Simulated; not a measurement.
**TiAs under changes of volume**

One of the cells (17.663 Å³/atom); the others are scaled copies at fixed shape and fractional positions:

```
CELL_PARAMETERS angstrom
3.68019 0.00000 0.00000
-1.84009 3.18714 0.00000
0.00000 0.00000 6.02367
ATOMIC_POSITIONS crystal
As 0.33333 0.66667 0.25000
As 0.66667 0.33333 0.75000
Ti 0.00000 0.00000 0.00000
Ti 0.00000 0.00000 0.50000
```

The cell is a database's computed one.

| Property | Result |
| --- | --- |
| Program | unnamed code |
| Functional | PBEsol |
| Potentials or basis | all-electron LAPW, scalar-relativistic |
| Cutoff | 265 eV (chosen from the basis error) |
| Basis error allowed | 0.001 eV/atom |
| k mesh | 8 × 8 × 5 |
| Occupations | fermi-dirac, width 0.05 eV |
| Spin | no spin polarisation |

```tsv
volume (Å³/atom)	energy over the lowest point (meV/atom)	pressure (GPa)
16.603	7.05	4.6
16.957	0.40	1.6
17.310	0.00	-1.1
17.663	5.23	-3.5
18.017	?	?
18.370	30.28	-7.6
18.723	49.12	-9.4
```

Problem. What does the run at 18.017 Å³/atom give?

Solution. Energy over the lowest point 15.49 meV/atom; pressure -5.7 GPa.

Worked out: A Birch-Murnaghan fit of order 3 (a polynomial in V^(-2/3)) to the other rows has its minimum at 17.16 Å³/atom with B0 = V·E''(V) = 129 GPa and B' = 4.2 at fixed shape and positions, which overstates the stiffness. It gives 15.51 meV/atom at 18.017 Å³/atom, against the run's 15.49, and -dE/dV = -5.7 GPa, against -5.7.

Energies are extrapolated to zero smearing.

Run times: 7 timed runs behind this (PBEsol single point; inputs of 4 atoms) took 11 to 12 s of wall time each (median 11 s), on 2 threads of Arm Neoverse V2. Launch command: `dft run input.yaml --threads 2 --pin off --max-ram 8192MiB --backend cpu --events-out ev --progress --plain --runs-dir out`. The hosts were shared, so the times are rough. The program was a development build.
